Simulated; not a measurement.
## Cd2SeS: the effect of functional

Crystal: Cd2SeS.

```xyz
4
Lattice="4.3261 0.0000 0.0000 -2.1631 3.7465 0.0000 0.0000 0.0000 7.0543" Properties=species:S:1:pos:R:3 pbc="T T T"
Cd    0.0000    2.4977    0.0680
Cd    0.0000    0.0000    3.4582
Se    0.0000    2.4977    4.4142
S     0.0000    0.0000    0.8633
```

The cell comes from a database or a generator and needn't be the stable form of this composition.

The cell isn't the ideal one: volume scaled by 1.02.

Alike in all runs:

* Program: an electronic-structure code
* Task: single point
* Potentials or basis: all-electron LAPW, scalar-relativistic
* Cutoff: 242 eV (chosen from the basis error)
* Basis error allowed: 0.002 eV/atom
* k mesh: 7 × 7 × 4
* Occupations: fermi-dirac, width 0.05 eV
* Spin: no spin polarisation

```csv
functional,gap on the mesh (eV),pressure (GPa),largest force (eV/Å)
LDA,0.37,-5.5,0.03
PBEsol,?,?,?
r2SCAN,1.11,-2.6,0.02
```

Problem. What does the run with functional PBEsol give?

Solution. gap on the mesh 0.52 eV; pressure -3.7 GPa; largest force 0.02 eV/Å.

Runs at the PBE level aren't shown here.

Wall-clock times with 4 atoms in the input: LDA single point, 50 s; PBEsol single point, 51 s; r2SCAN single point, 57 s. They ran on 2 threads of Intel Xeon at 2.5 GHz (Skylake/Cascade Lake). The times give a sense of scale, and aren't a controlled comparison. The hosts were shared with other jobs. The program was a development build.
